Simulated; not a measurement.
## Al under changes of volume

One of the cells (16.116 Å³/atom); the others are scaled copies at fixed shape and fractional positions:

```xyz
1
Lattice="-1.5912 1.5912 1.5912 1.5912 -1.5912 1.5912 1.5912 1.5912 -1.5912" Properties=species:S:1:pos:R:3 pbc="T T T"
Al    0.0000    0.0000    0.0000
```

This isn't the form of Al at room conditions, which is fcc.

| Item | Value |
| --- | --- |
| Program | unnamed code |
| Functional | r2SCAN |
| Potentials or basis | all-electron LAPW, scalar-relativistic |
| Cutoff | 147 eV (chosen from the basis error) |
| Basis error allowed | 0.001 eV/atom |
| k mesh | 12 × 12 × 12 |
| Occupations | fermi-dirac, width 0.05 eV |
| Spin | no spin polarisation |

```tsv
volume (Å³/atom)	energy over the lowest point (meV/atom)	pressure (GPa)
15.149	20.22	6.5
15.471	9.41	4.3
15.793	?	?
16.116	0.00	0.6
16.438	0.57	-1.0
16.760	4.10	-2.4
17.083	10.28	-3.7
```

Question: What does the run at 15.793 Å³/atom give?

Answer: Energy over the lowest point 2.79 meV/atom; pressure 2.3 GPa.

Worked out: A Birch-Murnaghan fit of order 3 (a polynomial in V^(-2/3)) to the other rows has its minimum at 16.22 Å³/atom with B0 = V·E''(V) = 81 GPa and B' = 5.0. It gives 2.82 meV/atom at 15.793 Å³/atom, against the run's 2.79, and -dE/dV = 2.3 GPa, against 2.3.

Energies are extrapolated to zero smearing.

Run times: 7 timed runs behind this (r2SCAN single point) took 2.2 to 2.9 s of wall time each (median 2.3 s), on one thread of AMD EPYC 7R43 (Zen 3). Launch command: `dft run input.yaml --threads 1 --pin off --max-ram 3072MiB --backend cpu --events-out ev --progress --plain --runs-dir out`. The hosts were shared, and the program was a development build.
